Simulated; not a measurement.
## Lattice vibrations of ZrN at Γ at 5 GPa

Method: DFT PBEsol, scalar-relativistic, plane waves, PAW. Settings: 420 eV plane-wave cutoff, Γ-centred 18×18×8 mesh, Fermi-Dirac smearing of 0.15 eV. No spin polarisation. Phonons by linear response, acoustic sum rule imposed.

The cell, relaxed at 5 GPa:
```
Zr N
1.0
     3.14249    0.00000    0.00000
    -1.57125    2.72148    0.00000
     0.00000    0.00000    5.41448
Zr N
2 2
Direct
  0.66667 0.33333 0.75000
  0.33333 0.66667 0.25000
  0.00000 0.00000 0.00000
  0.00000 0.00000 0.50000
```

In a metal, frequencies and elastic constants depend on the k mesh and the smearing, soft modes and shear constants most. Other phases may be more stable at this pressure.

Optical modes at Γ; i marks an imaginary frequency:
| frequency (cm⁻¹) | degeneracy |
| --- | --- |
| 192 | 2 |
| 247 | 1 |
| 474 | 2 |
| 488 | 1 |
| 493 | 2 |
| 660 | 1 |

All 9 optical modes at Γ are real: no displacement of atoms at fixed cell lowers the energy to second order. Strains and modes at other wave vectors aren't tested by this run.

This form isn't the usual stable structure of the compound at low pressure.

Cost: 1 run of about 2.7 core-minutes, on AMD EPYC 9R45 (Zen 5) (shared hosts).